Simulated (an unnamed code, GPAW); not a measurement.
CsO: GLLB-SC, run from Python

These are simulated results from GPAW 26.7.0, not measurements. The cell began as a database structure and was relaxed with r2SCAN in plane waves (unnamed code). All runs are without spin polarisation.

The symmetry is Immm (No. 71, orthorhombic); a = 4.316 Å, b = 6.456 Å, c = 7.548 Å in the conventional setting, 26.29 Å³ an atom. Around Cs lie 6 O at 2.94–3.13 Å; around O lie 1 O at 1.50 Å and 6 Cs at 2.94–3.13 Å.

GLLB-SC is a model potential. Its fundamental gap is the Kohn-Sham gap plus a derivative discontinuity, which the script evaluates at the band edges among the listed k points. Its total energy isn't variational and serves nothing here.

run.py reads:

```python
import json
from ase import Atoms
from gpaw import GPAW, PW, FermiDirac

atoms = Atoms(['Cs', 'Cs', 'O', 'O'],
              cell=[[-2.15795377, 3.22787525, 3.77415855], [2.15795377, -3.22787525, 3.77415855], [2.15795377, 3.22787525, -3.77415855]],
              scaled_positions=[[0.254145344, 0.254145344, 0.0], [0.745854656, 0.745854656, 0.0], [0.615920589, 0.0, 0.615920589], [0.384079411, 0.0, 0.384079411]],
              pbc=True)
calc = GPAW(mode=PW(400), xc='GLLBSC', kpts={'size': (6, 6, 6), 'gamma': True},
            occupations=FermiDirac(0.02), maxiter=100, legacy_gpaw=True, txt='gpaw.txt')
atoms.calc = calc
res = {'energy': atoms.get_potential_energy(force_consistent=True)}
res['electrons'] = calc.get_number_of_electrons()
res['k'] = calc.get_ibz_k_points().tolist()
res['levels'] = [calc.get_eigenvalues(kpt=i).tolist() for i in range(len(res['k']))]
points = [[0.0, 0.0, 0.0], [0.5, 0.5, -0.5], [0.33173, 0.66827, -0.33173], [-0.33173, 0.33173, 0.33173], [0.432866, -0.432866, 0.432866], [0.567134, 0.432866, -0.432866], [0.0, 0.5, 0.0], [0.25, 0.25, 0.25], [0.5, 0.0, 0.0], [-0.098958, 0.098958, -0.098958], [0.086573, -0.086573, 0.086573]]
bands = calc.fixed_density(kpts=points, symmetry='off', nbands=round(res['electrons']) // 2 + 6, convergence={'bands': -2}, txt='bands.txt')
res['points'] = [bands.get_eigenvalues(kpt=i).tolist() for i in range(len(points))]
homo, lumo = bands.get_homo_lumo()
potential = calc.hamiltonian.xc.response.calculate_discontinuity_potential(homo, lumo)
res['discontinuity'] = bands.hamiltonian.xc.response.calculate_discontinuity(potential)
json.dump(res, open('results.json', 'w'))
print('free energy (eV):', round(res['energy'], 5))
```

Command: `python run.py`.

The log gpaw.txt, trimmed of paths, versions and times, then the last line on the terminal. An iter line gives the energy in eV and the logarithms of the changes of orbitals (plane waves alone) and density (c: converged):

```
___ ___ ___ _ _ _
 |   |   |_  | | | |

 | | | | | . | | | |

 |__ |  _|___|_____|  26.7.0
 |___|_|

Input parameters:
  kpts: {gamma: True,
         size: (6, 6, 6)}
  maxiter: 100
  mode: {ecut: 400.0,
         name: pw}
  occupations: {fixmagmom: False,
                name: fermi-dirac,
                width: 0.02}
  xc: GLLBSC

System changes: positions, numbers, cell, pbc, initial_charges, initial_magmoms

Initialize ...

species:
  Cs:
    name:    Caesium
    Z:       55.0
    valence: 9
    core:    46
    charge:  0.0  # [|e|]
    compensation charges:
      type: gauss
      rc: 0.33  # [Å]
      lmax: 2
    cutoffs:
      filter: 2.06  # [Å]
      core: 2.51  # [Å]
    projectors
    | kind |    occ | energy [eV] | rcut [Å] |

    |------|--------|-------------|----------|

    |   5s |  2.000 |     -26.300 |    1.164 |

    |   6s |  1.000 |      -2.756 |    1.164 |

    |   5p |  6.000 |     -13.212 |    1.058 |

    |    p |        |      13.999 |    1.058 |

    |    d |        |       0.000 |    1.058 |

    Using partial waves for Cs as LCAO basis

  O:
    name:    Oxygen
    Z:       8.0
    valence: 6
    core:    2
    charge:  0.0  # [|e|]
    compensation charges:
      type: gauss
      rc: 0.21  # [Å]
      lmax: 2
    cutoffs:
      filter: 1.17  # [Å]
      core: 0.83  # [Å]
    projectors
    | kind |    occ | energy [eV] | rcut [Å] |

    |------|--------|-------------|----------|

    |   2s |  2.000 |     -28.986 |    0.688 |

    |   2p |  4.000 |     -13.358 |    0.598 |

    |    s |        |      -1.774 |    0.688 |

    |    p |        |      13.853 |    0.598 |

    |    d |        |       0.000 |    0.619 |

    Using partial waves for O as LCAO basis

Reference energy: -427497.320224  # eV

Spin-paired calculation

Convergence criteria:
 Maximum [total energy] change in last 3 cyles: 0.0005 eV / valence electron
 Maximum integral of absolute [dens]ity change: 0.0001 electrons / valence electron
 Maximum integral of absolute [eigenst]ate change: 4e-08 eV^2 / valence electron
 Maximum number of scf [iter]ations: 100
 (Square brackets indicate name in SCF output, whereas a 'c' in
 the SCF output indicates the quantity has converged.)

Symmetries present (total): 8

  ( 1  1  1)  ( 1  0  0)  ( 0  1  0)  ( 0  0  1)  ( 0  0 -1)  ( 0 -1  0)
  ( 0  0 -1)  ( 0  1  0)  ( 1  0  0)  (-1 -1 -1)  ( 1  1  1)  (-1  0  0)
  ( 0 -1  0)  ( 0  0  1)  (-1 -1 -1)  ( 1  0  0)  (-1  0  0)  ( 1  1  1)

  (-1  0  0)  (-1 -1 -1)
  ( 0 -1  0)  ( 0  0  1)
  ( 0  0 -1)  ( 0  1  0)

216 k-points: 6 x 6 x 6 Monkhorst-Pack grid + [1/12,1/12,1/12]
46 k-points in the irreducible part of the Brillouin zone
       k-points in crystal coordinates                weights
   0:     0.00000000    0.00000000    0.00000000          1/216
   1:     0.16666667   -0.16666667   -0.16666667          2/216
   2:     0.16666667   -0.16666667    0.00000000          4/216
   3:     0.16666667   -0.16666667    0.16666667          2/216
   4:     0.16666667    0.00000000   -0.16666667          4/216
   5:     0.16666667    0.00000000    0.00000000          4/216
   6:     0.16666667    0.16666667   -0.16666667          2/216
   7:     0.33333333   -0.33333333   -0.33333333          2/216
   8:     0.33333333   -0.33333333   -0.16666667          4/216
   9:     0.33333333   -0.33333333    0.00000000          4/216
          ...
  45:     0.50000000    0.50000000    0.50000000          1/216

Wave functions: Plane wave expansion
  Cutoff energy: 400.000 eV
  Number of coefficients (min, max): 1886, 1926
  Pulay-stress correction: 0.000000 eV/Ang^3 (de/decut=0.000000)
  Using FFTW library
  ScaLapack parameters: grid=1x1, blocksize=None
  Wavefunction extrapolation:
    Improved wavefunction reuse through dual PAW basis

Occupation numbers: Fermi-Dirac:
  width: 0.0200  # eV

Eigensolver
   Davidson(niter=2)

Densities:
  Coarse grid: 25*25*25 grid
  Fine grid: 50*50*50 grid
  Total Charge: 0.000000

Density mixing:
  Method: separate
  Backend: msr1
  Linear mixing parameter: 0.05
  old densities: 10
  Width of damping distribution: 1.1
  Damping of long wavelength oscillations: 20

Hamiltonian:
  XC and Coulomb potentials evaluated on a 50*50*50 grid
  Using the GLLBSC Exchange-Correlation functional
  External potential:
    NoExternalPotential

XC parameters: GLLBSC functional being used consists of
  -----------------------------------------------------------------------
  | Weight | Module     | Description                                   |

  -----------------------------------------------------------------------
  |  1.000 | SCREENING  | GGA_X_PBE_SOL with 2 nearest neighbor stencil |

  |  1.000 | RESPONSE   | eps=0.0500 eV                                 |

  |  1.000 | XC         | GGA_C_PBE_SOL with 2 nearest neighbor stencil |

  -----------------------------------------------------------------------

Total number of cores used: 1

Number of atoms: 4
Number of atomic orbitals: 18
Number of bands in calculation: 18
Number of valence electrons: 30
Bands to converge: occupied

... initialized

Initializing position-dependent things.

Density initialized from atomic densities
Creating initial wave functions:
  18 bands from LCAO basis set
Positions:
   0 Cs     0.000000    0.000000    1.918370    ( 0.0000,  0.0000,  0.0000)
   1 Cs     0.000000    0.000000    5.629947    ( 0.0000,  0.0000,  0.0000)
   2 O     -0.000000    3.976230    0.000000    ( 0.0000,  0.0000,  0.0000)
   3 O     -0.000000    2.479521    0.000000    ( 0.0000,  0.0000,  0.0000)

Unit cell:
           periodic     x           y           z      points  spacing
  1. axis:    yes   -2.157954    3.227875    3.774159    25     0.1962
  2. axis:    yes    2.157954   -3.227875    3.774159    25     0.1499
  3. axis:    yes    2.157954    3.227875   -3.774159    25     0.1435

  Lengths:   5.414814   5.414814   5.414814
  Angles:  133.027655 106.815073  91.625418

Effective grid spacing dv^(1/3) = 0.1888

iter:   1   -21.185967
iter:   2   -16.166104   -0.60  -0.95
iter:   3   -15.197237   -1.20  -0.97
iter:   4   -13.102544   -1.19  -1.24
iter:   5   -13.071228   -1.83  -1.27
iter:   6   -12.930793   -1.02  -1.42
iter:   7   -12.815037   -2.12  -1.40
iter:   8   -12.867180   -3.29  -2.24
iter:   9   -12.947894   -3.24  -2.50
iter:  10   -12.915581   -4.17  -2.84
iter:  11   -12.913761   -4.94  -3.21
iter:  12   -12.913740c  -5.21  -3.18
iter:  13   -12.912932c  -6.29  -4.07c
iter:  14   -12.914023c  -7.32  -4.21c
iter:  15   -12.914993c  -7.20  -4.45c
iter:  16   -12.914838c  -8.60c -4.94c

Converged after 16 iterations.

Energy contributions relative to reference atoms: (reference = -427497.320224)

Kinetic:         -1.206671
Potential:      +10.729695
External:        +0.000000
XC:             -22.349285
Entropy (-ST):   -0.000000
Local:           -0.088577
SIC:             +0.000000
--------------------------
Free energy:    -12.914838
Extrapolated:   -12.914838

GLLBSC response reference energy: 4.50575 eV (from HOMO)

Showing only first 2 kpts
 Kpt  Band  Eigenvalues  Occupancy
  0    13      3.94811    2.00000
  0    14      4.50584    2.00000
  0    15      7.88769    0.00000
  0    16      8.28907    0.00000

  1    13      3.91829    2.00000
  1    14      4.23639    2.00000
  1    15      8.51412    0.00000
  1    16      9.24781    0.00000

Fermi level: 5.56345

Gap: 3.382 eV
Transition (v -> c):
  (s=0, k=0, n=14, [0.00, 0.00, 0.00]) -> (s=0, k=0, n=15, [0.00, 0.00, 0.00])
No difference between direct/indirect transitions

free energy (eV): -12.91484
```

The gap in the log is over the mesh alone; results.json adds the listed points. GLLB-SC gives a gap of 4.58 eV (3.320 eV Kohn-Sham over the listed points plus 1.261 eV discontinuity). On the same cell, plane-wave PBE (unnamed code, 8×8×8 k points and the special points) gives a gap of 1.75 eV and r2SCAN a gap of 2.13 eV; on shared hosts these took about 14 and 34 core-seconds on the 4-atom cell. Spin-orbit coupling, left out in all these runs, can cut or reorder the gap by tenths of an eV, up to about 1 eV with Pb or Bi.

The runs are scalar-relativistic, without spin-orbit coupling.
